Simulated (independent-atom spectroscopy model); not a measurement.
# Microprobe k-ratios of AlTlF₄

Material: AlTlF₄, density 5.976 g/cm³ (from a cell in the Crystallography Open Database). Simulated microprobe data: single-scattering Monte Carlo (8000 tracks, Dirac elastic cross sections, Joy-Luo stopping), k-ratios against notional pure-element standards, absorption on the way out, no fluorescence or Coster-Kronig feeding. H to Be give no line. Absorption of lines under 1 keV comes from tables that are poor there, so their k-ratios are uncertain by tens of per cent; lines near an edge of the matrix are ill-defined too.

Beam 10 keV at normal incidence, take-off angle 40°.

```tsv
line	mass share (%)	k-ratio	k / mass fraction	escaping fraction	mean depth (nm)
Al Kα	8.8	0.0871	0.99	0.75	160
Tl Mα	66.5	0.554	0.83	0.88	150
F Kα	24.7	0.179	0.72	0.48	170
```

Run: 0.23 s of CPU time on 1 thread of Intel(R) Xeon(R) Processor @ 2.60GHz (shared host), peak memory 0.87 GiB. The time includes the standards where they had not yet been cached.
